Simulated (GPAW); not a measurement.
# BaO2 (I4/mmm) in GPAW: equation of state

How stiff is BaO2 in PBE, and what volume does it want? The cell is scaled to several volumes.

Everything below comes from runs of GPAW 26.7.0. Logs are shortened: lines on timing, memory, paths and dates and some standing lists are left out, and cuts for length are marked. The log counts tension as positive stress, the text compression.

## Step 1: The structure

Symmetry: I4/mmm, No. 139, tetragonal system. The conventional cell has a = 3.802 Å, b = 3.802 Å, c = 6.779 Å, α = 90.00°, β = 90.00°, γ = 90.00°. Around Ba (site symmetry 4/mmm) lie 10 O at 2.65 to 2.79 Å. Around O (site symmetry 4mm) lie 1 O at 1.48 Å.

## Step 2: Equation of state, PBE

run.py

```python
from ase import Atoms
from ase.eos import EquationOfState
from ase.io import Trajectory
from ase.units import GPa
from ase.parallel import parprint
from gpaw import GPAW, PW

atoms = Atoms(['Ba', 'O', 'O'],
              cell=[[-1.9008, 1.9008, 3.3893],
                    [1.9008, -1.9008, 3.3893],
                    [1.9008, 1.9008, -3.3893]],
              scaled_positions=[[0.0, 0.0, 0.0],
                                [0.6093, 0.6093, 0.0],
                                [0.3907, 0.3907, 0.0]],
              pbc=True)

traj = Trajectory('eos.traj', 'w')
volumes, energies = [], []
for x in [0.94, 0.96, 0.98, 1.0, 1.02, 1.04, 1.06]:
    a = atoms.copy()
    a.set_cell(atoms.cell * x**(1 / 3), scale_atoms=True)
    calc = GPAW(mode=PW(800),
                xc='PBE',
                kpts={'size': (10, 10, 10), 'gamma': True},
                occupations={'name': 'fermi-dirac', 'width': 0.05},
                nbands=21,
                convergence={'density': 1e-05, 'energy': 1e-05},
                maxiter=150,
                txt=f'eos-{x:.2f}.txt')
    a.calc = calc
    energies.append(a.get_potential_energy(force_consistent=True))
    volumes.append(a.get_volume())
    p = -a.get_stress()[:3].mean() / GPa
    calc.write(f'eos-{x:.2f}.gpw')
    traj.write(a)
    parprint(f'{x:.2f} {volumes[-1]:10.4f} A^3 {energies[-1]:14.6f} eV {p:9.3f} GPa', flush=True)

v0, e0, B = EquationOfState(volumes, energies, eos='birchmurnaghan').fit()
parprint(f'V0 = {v0:.4f} A^3, E0 = {e0:.6f} eV, B0 = {B / GPa:.2f} GPa')
```

Potentials or basis: GPAW PAW data sets (gpaw-data 1.2.1), pw.

On the command line:

```console
OMP_NUM_THREADS=1 mpirun -n 4 gpaw python run.py
```

The program printed:

```text
__  _  _
 | _ |_)|_||  |
 |__||  | ||/\| - 26.7.0

Input parameters:
  mode=PW(ecut=800.0),
  convergence={'density': 1e-05, 'energy': 1e-05},
  kpts=MonkhorstPack(size=(10, 10, 10), gamma=True),
  maxiter=150,
  nbands=21,
  occupations=Occupations(name='fermi-dirac', width=0.05),
  xc=XC(name='PBE')

Diagonalizing LCAO Hamiltonian
Converting LCAO to pw mode

       O

       O

       Ba

Atoms  # Å, Bohr magnetons
|   | symbol |        x |         y |        z |    initial magnetic moments |
|---|--------|----------|-----------|----------|-----------------------------|
| 0 |     Ba | 0.000000 |  0.000000 | 0.000000 | ( 0.0000,  0.0000,  0.0000) |
| 1 |      O | 0.000000 | -0.000000 | 4.045888 | ( 0.0000,  0.0000,  0.0000) |
| 2 |      O | 0.000000 | -0.000000 | 2.594335 | ( 0.0000,  0.0000,  0.0000) |

Unit cell  # Å
| periodic |         x |         y |         z |  lengths |     angles |
|----------|-----------|-----------|-----------|----------|------------|
|      yes | -1.861997 |  1.861997 |  3.320111 | 4.237594 | 127.868841 |
|      yes |  1.861997 | -1.861997 |  3.320111 | 4.237594 | 127.868841 |
|      yes |  1.861997 |  1.861997 | -3.320111 | 4.237594 |  76.837597 |

Number of symmetries: 16
Symmetry operations  # r_c * U_cc + t_c -> r_c
|    | kind |            matrix            |
|----|------|------------------------------|
|  0 |  σ   |  1, 1, 1,  0, 0,-1,  0,-1, 0 |
|  1 |  C4  |  1, 1, 1,  0, 0,-1, -1, 0, 0 |
|  2 |  E   |  1, 0, 0,  0, 1, 0,  0, 0, 1 |
|  3 |  σ   |  1, 0, 0,  0, 1, 0, -1,-1,-1 |
|  4 |  σ   |  0, 1, 0,  1, 0, 0,  0, 0, 1 |
|  5 |  C2  |  0, 1, 0,  1, 0, 0, -1,-1,-1 |
|  6 |  C2  |  0, 0, 1, -1,-1,-1,  1, 0, 0 |
|  7 |  S4  |  0, 0, 1, -1,-1,-1,  0, 1, 0 |
|  8 |  C4  |  0, 0,-1,  1, 1, 1,  0,-1, 0 |
|  9 |  σ   |  0, 0,-1,  1, 1, 1, -1, 0, 0 |
| 10 |  σ   |  0,-1, 0, -1, 0, 0,  1, 1, 1 |
| 11 |  C2  |  0,-1, 0, -1, 0, 0,  0, 0,-1 |
| 12 |  C2  | -1, 0, 0,  0,-1, 0,  1, 1, 1 |
| 13 |  i   | -1, 0, 0,  0,-1, 0,  0, 0,-1 |
| 14 |  S4  | -1,-1,-1,  0, 0, 1,  1, 0, 0 |
| 15 |  C2  | -1,-1,-1,  0, 0, 1,  0, 1, 0 |

BZ-sampling:
  Number of BZ points: 1000
  Number of IBZ points: 102

  Monkhorst-Pack size: [10, 10, 10]
  Monkhorst-Pack shift: [0.05, 0.05, 0.05]

K-points  # in reciprocal-cell coordinates
|     |                                coordinates |     weight |
|-----|--------------------------------------------|------------|
|   0 | (  0.00000000,   0.00000000,   0.00000000) | 0.00100000 |
|   1 | (  0.10000000,  -0.10000000,   0.00000000) | 0.00400000 |
|   2 | (  0.10000000,  -0.10000000,   0.10000000) | 0.00400000 |
|   3 | (  0.10000000,   0.00000000,   0.00000000) | 0.00800000 |
|   4 | (  0.10000000,   0.10000000,  -0.10000000) | 0.00200000 |
|   5 | (  0.20000000,  -0.20000000,   0.00000000) | 0.00400000 |
|   6 | (  0.20000000,  -0.20000000,   0.10000000) | 0.00800000 |
|   7 | (  0.20000000,  -0.20000000,   0.20000000) | 0.00400000 |
|   8 | (  0.20000000,  -0.10000000,   0.00000000) | 0.01600000 |
|   9 | (  0.20000000,  -0.10000000,   0.10000000) | 0.00800000 |
| ... |                                            |            |
| 101 | (  0.50000000,   0.50000000,   0.50000000) | 0.00100000 |

Plane wave coefficients: 2403
Cutoff: 800.0 eV

Spin-components: 1 (collinear spins)
Bands:           21
Projectors:      16
Spin-degeneracy: 2
Datatype:        complex128

Parallelization:
  kpt:    4
  domain: 1
  band:   1

Density:
  Valence electrons: 22.0
  Components: 1
  Grid points: [28 28 28]
  Charge: 0.0  # |e|

Potential:
  Grid points: [28 28 28]

species:
  Ba:
    name:    Barium
    Z:       56.0
    valence: 10
    core:    46
    charge:  0.0  # [|e|]
    compensation charges:
      type: gauss
      rc: 0.37  # [Å]
      lmax: 2
    cutoffs:
      filter: 2.06  # [Å]
      core: 2.33  # [Å]
    projectors
    | kind |    occ | energy [eV] | rcut [Å] |
    |------|--------|-------------|----------|
    |   5s |  2.000 |     -33.644 |    1.164 |
    |   6s |  2.000 |      -3.229 |    1.164 |
    |   5p |  6.000 |     -18.744 |    1.164 |
    |    p |        |       0.000 |    1.164 |
    |    d |        |       0.000 |    1.164 |
    |    d |        |      27.211 |    1.164 |

    Using partial waves for Ba as LCAO basis

  O:
    name:    Oxygen
    Z:       8.0
    valence: 6
    core:    2
    charge:  0.0  # [|e|]
    compensation charges:
      type: gauss
      rc: 0.21  # [Å]
      lmax: 2
    cutoffs:
      filter: 1.17  # [Å]
      core: 0.83  # [Å]
    projectors
    | kind |    occ | energy [eV] | rcut [Å] |
    |------|--------|-------------|----------|
    |   2s |  2.000 |     -23.961 |    0.688 |
    |   2p |  4.000 |      -9.029 |    0.598 |
    |    s |        |       3.251 |    0.688 |
    |    p |        |      18.182 |    0.598 |
    |    d |        |       0.000 |    0.619 |

    Using partial waves for O as LCAO basis

Reference energy: -225359.547113  # eV

eigensolver:
  PPCG
  Converge bands: occupied
  niter=2

density mixing:
  MSR1-Mixer
  Pratt-step length: 0.05
  Maximum mixing coefficient: 0.75
  Old densities: 10
  SVD Regularization: 0.005
  Good broyden scale: 1.0
  Trust region scale: 1.0
  Backstep threshold: 4.0
  History deletion threshold: 6.0
  Fourier metric: weight=20.0, sigma=0.015

occupation numbers:
  Fermi-Dirac:
    width: 0.0500  # eV

poisson solver:
  ecut: 6400.0  # eV

xc functional:
  name: PBE with 2 nearest neighbor stencil

convergence criteria:
- Maximum integral of absolute [dens]ity change: 1e-05 electrons / valence electron
- Maximum [total energy] change in last 3 cyles: 1e-05 eV / valence electron
- Maximum integral of absolute [eigenst]ate change: 4e-08 eV^2 / valence electron
maximum number of iterations: 150

SCF iterations
|iter     | |      energy | eigst |  dens |
|---------|-|-------------|-------|-------|
|iter:   1| |  -18.718384 | +0.54 |       |
|iter:   2| |  -18.514362 | -1.73 | -1.00 |
|iter:   3| |  -17.687455 | -1.58 | -1.05 |
|iter:   4| |  -17.665554 | -2.88 | -1.56 |
|iter:   5| |  -17.665755 | -3.56 | -2.03 |
|iter:   6| |  -17.665884 | -4.99 | -2.75 |
|iter:   7| |  -17.665937c| -5.78 | -3.25 |
|iter:   8| |  -17.665938c| -7.44c| -3.94 |
|iter:   9| |  -17.665939c| -8.31c| -4.53 |
|iter:  10| |  -17.665939c| -8.28c| -5.30c|

Converged in 10 steps
Energy contributions relative to reference atoms: (reference = -225359.547113)

Energy contributions:
  Kinetic:          29.455740
  Coulomb:         -25.116854
  Zero:              0.413441
  External:          0.000000
  Xc:              -22.418266
  Entropy:          -0.000000
  Spinorbit:         0.000000
  ----------------------------
  Free energy:     -17.665939
  Extrapolated:    -17.665939

dipole moment: (-21.733705, -21.733705, -1.406169)  # |e|*Ang

Fermi level: 9.111
Eigenvalues  # (at kpt = [0.000, 0.000, 0.000])
| band index |      eig [eV] | occ [0-2] |
|------------|---------------|-----------|
|          0 |       -18.250 |     2.000 |
|        ... |               |           |
|          3 |        -2.858 |     2.000 |
|          4 |        -2.858 |     2.000 |
|          5 |        -2.826 |     2.000 |
|          6 |         1.385 |     2.000 |
|          7 |         4.319 |     2.000 |
|          8 |         4.319 |     2.000 |
[... 8 lines left out ...]
|         17 |        16.263 |     0.000 |
|         18 |        17.404 |     0.000 |
|        ... |               |           |
|         20 |        28.561 |     0.000 |

Gap: 2.072 eV
Transition (v -> c):
  (s=0, k=101, n=10, [0.50, 0.50, 0.50]) -> (s=0, k=101, n=11, [0.50, 0.50, 0.50])
No difference between direct/indirect transitions

Stress tensor  # eV/Ang^3
|         x |         y |         z |
|-----------|-----------|-----------|
| -0.061552 | -0.000000 | -0.000000 |
| -0.000000 | -0.061552 |  0.000000 |
| -0.000000 |  0.000000 | -0.083836 |

# Writing to eos-0.94.gpw (mode='')
```

Wall time 3.3 min (4 MPI ranks of Arm Neoverse V2, shared host); peak memory 0.35 GiB.

Results:

```
Equilibrium volume                        : 17.14 Å³/atom
Bulk modulus at fixed shape and positions : 78 GPa
Pressure derivative of the bulk modulus   : 4.7
```

Energy against volume, from the lowest point:
```csv
volume (Å³/atom),energy (meV/atom)
15.348,56.01
15.674,35.87
16.001,20.73
16.328,9.99
16.654,3.20
16.981,0.00
17.307,0.00
```

Caveat: the cell was scaled at fixed shape and fractional positions, which overstates the stiffness of a crystal with free parameters, most of all of layers and chains. Spin-orbit coupling is left out, which matters for the levels of Ba.
